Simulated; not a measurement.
# ZnCdSeS (P3m1), a sublattice moved along a line

Computed with DFT PBEsol, scalar-relativistic, plane waves, PAW. Cutoff 420 eV, Γ-centred 9×9×6 k-points, Gaussian smearing of 0.05 eV. No spin polarisation. Energies are free energies at this smearing, counted from the undisturbed cell; pressure is positive in compression.

The starting cell (as given, not relaxed at this level; it stands at -3.3 GPa, and it needn't be the usual structure):

```
Zn Cd Se S
1.0
     4.10752    0.00000    0.00000
    -2.05376    3.55722    0.00000
     0.00000    0.00000    6.82765
Zn Cd Se S
1 1 1 1
Direct
  0.33333 0.66667 0.98950
  0.00000 0.00000 0.51697
  0.33333 0.66667 0.35357
  0.00000 0.00000 0.89196
```

Every Se atom is moved by x along the Cartesian unit vector (0.000, 0.000, 1.000); the cell and all other atoms stay fixed.

```
  x (Å)  ΔE (meV/cell)
-0.5000         1609.7
-0.2500          305.2
 0.0000            0.0
 0.3750          371.8
```

Problem. Predict the gap on the mesh (eV) at each point.

Solution.
```
  x (Å) gap on the mesh (eV)
-0.5000                  0.24
-0.2500                  0.40
 0.0000                  0.47
 0.3750                  0.49
```

Timing: 4 of the runs behind this (PBEsol single point; inputs of 4 atoms) took 17 to 25 s of wall time each, on one thread (processor not recorded). The program was a development build.
